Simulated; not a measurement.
A crystal relaxed with r2SCAN+rVV10 in a PAW code has space group P2_1/m (No. 11) and a = 5.152 Å, b = 3.638 Å, c = 9.009 Å, β = 97.4°.

```
atom  site       x       y       z
  Zr    2e  0.2847  0.7500  0.6546
  Xx    2e  0.8737  0.7500  0.1684
  Xx    2e  0.2374  0.2500  0.4455
  Xx    2e  0.5272  0.2500  0.8284
```

r2SCAN gives an indirect gap of 1.46 eV, from k = (0.214, 0, -0.044) to B; the least direct gap is 1.55 eV at B. HSE06 gives an indirect gap of 1.99 eV, from k = (0.214, 0, -0.044) to B; the least direct gap is 2.06 eV at B. With PBE0 the valence top lies at k = (0.214, 0, -0.044) and the conduction bottom at B, 2.71 eV higher; the smallest vertical gap, at B, is 2.77 eV. Meshes: r2SCAN 6×8×4, HSE06 4×4×2, PBE0 4×4×2. r2SCAN's ε∞ is 7.2, 8.3 and 5.4 along x, y and z.

**Question.** Which element is Xx?
A. Se
B. O
C. Te
D. S

**Answer.** D. Xx is S: ZrS3 (P2_1/m) from a database structure. Zr has 8 S at 2.61–2.73 Å; S has 1 S at 2.07 Å and 2 Zr at 2.62 Å; S has 4 Zr at 2.61–2.73 Å; S has 1 S at 2.07 Å and 2 Zr at 2.61 Å.

The values are computed, spin-unpolarised, and not measurements.

Where an edge lies off the special points, it is a point of the mesh or the k point where a search put PBE's edge or least direct gap, reused for the other functionals, whose own edges may lie a little apart.

Coordinates of k points refer to the reciprocal vectors of the primitive cell of the runs.

The meshes of the hybrids are coarse, so their gaps aren't converged to the digits shown.

Run times: 8 timed runs behind this (inputs of 8 atoms) took 11 s to 4.8 min of wall time each (median 51 s), on 2 threads of AMD EPYC 7R13 (Zen 3), plus one NVIDIA H100 GPU for 2 of the runs. For example: PBE band structure, 16 s on 2 threads; r2SCAN+rVV10 relaxation, 1.9 min on 2 threads. The times give a sense of scale, and aren't a controlled comparison. The hosts were shared with other jobs. The program was a development build.
